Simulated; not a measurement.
Two states of MnPtF6

```yaml
crystal:
  lattice:
    - [2.58042, 1.48981, 4.80935]
    - [-2.58042, 1.48981, 4.80935]
    - [0.00000, -2.97961, 4.80935]
  atoms:
    - { symbol: F, position: [0.23900, 0.64900, 0.87200] }
    - { symbol: F, position: [0.87200, 0.23900, 0.64900] }
    - { symbol: F, position: [0.64900, 0.87200, 0.23900] }
    - { symbol: F, position: [0.76100, 0.35100, 0.12800] }
    - { symbol: F, position: [0.12800, 0.76100, 0.35100] }
    - { symbol: F, position: [0.35100, 0.12800, 0.76100] }
    - { symbol: Pt, position: [0.00000, 0.00000, 0.00000] }
    - { symbol: Mn, position: [0.50000, 0.50000, 0.50000] }
```

Single point with r2SCAN, with U = 2.3 eV and J = 0.93 eV on Mn d (all-electron-ortho-atomic projectors). Cutoff 500 eV, PAW datasets, 4×4×4 Γ-centred k mesh, fermi-dirac filling (width 0.1 eV).

State A: Mn8 up (collinear spin). State B: no moments (no spin polarisation).

Q: Compare the two self-consistent states.

A: State A is lower by 578.3 meV an atom at zero smearing; in free energy at this smearing B lies +569.4 meV an atom from A.

```tsv
state	free energy (meV/atom)	largest moment in a small sphere (μB)	net moment (μB/cell)	gap on mesh (eV)	pressure (GPa)	largest force (eV/Å)
A	0.0	4.18	5.00	2.17	3.7	0.64
B	569.4	0.00	0.00	metal	-1.9	1.53
```

Origin: a database entry at a rescaled volume. Caveats: no spin-orbit coupling, which can shift this gap by tenths of an eV; odd electron count without spin polarisation, so a magnetic state may lie lower; the Fermi level lies in a narrow band between gaps, which spin or distortion may split; the k mesh is coarse if the cell is a metal; atoms or cell far from equilibrium.

Cost: of two timed runs behind this (inputs of 8 atoms), the shorter needed 80 s of wall time and the longer 98 s, on one thread (processor not recorded). The program was a development build.
